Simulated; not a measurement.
PdBr2 (started from an entry of an open crystallographic database), relaxed with r2SCAN+rVV10, was run under altered settings. All numbers are computed, without spin polarisation but where a row says otherwise.

```yaml
crystal:
  lattice:
    - [6.41226, -1.96015, 0.29980]
    - [6.41226, 1.96015, 0.29980]
    - [-1.58931, 0.00000, 6.32297]
  atoms:
    - { symbol: Pd, position: [0.00000, 0.00000, 0.00000] }
    - { symbol: Pd, position: [0.00000, 0.00000, 0.50000] }
    - { symbol: Br, position: [0.94486, 0.32060, 0.30191] }
    - { symbol: Br, position: [0.67940, 0.05514, 0.19809] }
    - { symbol: Br, position: [0.05514, 0.67940, 0.69809] }
    - { symbol: Br, position: [0.32060, 0.94486, 0.80191] }
```

The base run's other keys:
```yaml
kpoints:
  mp_grid: { grid: [6, 6, 4] }
hamiltonian:
  xc: r2scan
scf:
  occupations: { method: fixed }
  n_extra_bands: 5
```

It takes 8 iterations with 4085 plane waves at 500 eV and 47 k points, and leaves a mean stress of +1.02 GPa. The gap over this mesh is 0.822 eV. It ran on 4 threads of Arm Neoverse N1, on a shared host.

Outcomes, with energy and stress as changes against the base:

| setting | outcome | ΔF (meV/atom) | Δ mean stress (GPa) | gap on the mesh (eV) | iterations | wall time |
| --- | --- | --- | --- | --- | --- | --- |
| basis.ecutrho_ratio: 8 | converged | 0.0 | 0.00 | 0.822 | 8 | 25 s |
| basis.xc_grid: 3 | converged | 0.0 | 0.00 | 0.822 | 8 | 18 s |
| scf.mixing.beta: 0.05 | converged | 0.0 | 0.00 | 0.822 | 11 | 24 s |
| basis.ecutrho_ratio: 12 | converged | 0.0 | 0.00 | 0.822 | 8 | 33 s |
| scf.n_extra_bands: 1 | converged | 0.0 | 0.00 | 0.822 | 8 | 18 s |
| crystal.symmetry.detect: false | converged | 0.0 | 0.00 | 0.822 | 8 | 42 s |
| kpoints.mp_grid.shift: [0, 0, 0.5] | converged | 0.0 | 0.00 | 0.882 | 8 | 17 s |
| kpoints.mp_grid.grid: [2, 2, 2] | converged | +46 | +0.73 | 0.835 | 8 | 5.1 s |
| hamiltonian.xc: pbesol (cutoff then 420 eV) | converged | – | -1.96 | 0.531 | 7 | 7.7 s |
| scf.occupations: methfessel_paxton 0.001 | converged | 0.0 | 0.00 | 0.822 | 8 | 19 s |
| scf.mixing.preconditioner: resta | converged | 0.0 | 0.00 | 0.822 | 8 | 19 s |
| basis.ecutwfc: 160 | converged, warned | +16709 | -3.72 | 0.461 | 8 | 5 s |

A dash marks a value that wasn't obtained or can't be compared. Stress is positive in compression. The base took 20 s.

- kpoints.mp_grid.shift: [0, 0, 0.5]. The free energy moves by 0.0 meV an atom, the mean stress by 0.00 GPa and the gap on the mesh by +0.060 eV (to 0.882). The gap changes mostly because other points are sampled; a mesh that misses a band edge overestimates it.
- kpoints.mp_grid.grid: [2, 2, 2]. The free energy moves by +46 meV an atom, the mean stress by +0.73 GPa (single components by up to 2.6) and the gap on the mesh by +0.014 eV (to 0.835). The mesh is too coarse.
- hamiltonian.xc: pbesol. The cutoff follows the functional, from 500 to 420 eV. The mean stress moves by -1.96 GPa and the gap on the mesh by -0.291 eV (to 0.531). It's another functional on the same cell, so totals aren't comparable.
- basis.ecutwfc: 160. 717 plane waves in place of 4085. The free energy moves by +16709 meV an atom, the mean stress by -3.72 GPa and the gap on the mesh by -0.361 eV (to 0.461). The basis is too small: these are errors of the cutoff. Warned: cutoff below recommended.

Within 1 meV an atom, 0.1 GPa and 0.005 eV of the base stay: basis.ecutrho_ratio: 8; basis.xc_grid: 3; scf.mixing.beta: 0.05; basis.ecutrho_ratio: 12; scf.n_extra_bands: 1; crystal.symmetry.detect: false; scf.occupations: methfessel_paxton 0.001; scf.mixing.preconditioner: resta.

Spin-orbit coupling is left out.
